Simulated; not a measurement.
Calculated electrostatic potentials at the O nuclei for Al₂P₃H₃O₉

Cell: a Materials Project structure (computed, not necessarily an observed phase), atoms as given.

Space group P6_3/m (No. 176); a = 7.9827, c = 7.1817 Å, γ = 120.00°.

```csv
site,Wyckoff,site symmetry,x,y,z
Al,4f,3..,0.6667,0.3333,0.4454
H,6h,m..,0.8354,0.0123,0.2500
P,6h,m..,0.0494,0.6866,0.2500
O17,6h,m..,0.5167,0.3785,0.2500
O21,12i,1,0.7186,0.5547,0.5713
```

One atom of each set is listed.

Method: Kohn–Sham DFT, r2SCAN, plane waves and PAW, scalar-relativistic, 500 eV cutoff, Γ-centred 4×4×4 k-points, Fermi–Dirac smearing 0.02 eV.

The potential at a nucleus is that of all electrons and the other nuclei. A higher potential binds the core electrons more strongly, so differences between sites of one element are the initial-state part of core-level shifts.

**Question.** Rank the O sites by the potential at the nucleus, lowest first, and give each against the lowest.
A. O17: 1 P at 1.56 Å, 2 Al at 1.99 Å
B. O21: 1 P at 1.52 Å, 1 Al at 1.84 Å, angle 146°

**Answer.** B (0.00 V), A (0.44 V).

At this cell the r2SCAN pressure is -4 GPa, with principal stresses up to 5 GPa in size, so it isn't the equilibrium cell of r2SCAN. The largest force is 0.4 eV/Å, so the atoms aren't at the calculated equilibrium and relaxing them would move these values.

Run time: the run behind this (34 atoms in its input) needed 2.3 min of wall time on one thread of Arm Neoverse V1. Command: `dft run input.yaml --threads 1 --pin off --max-ram 2560MiB --backend cpu --events-out ev --progress --plain --runs-dir out`. The host was shared with other jobs. The program was a development build.
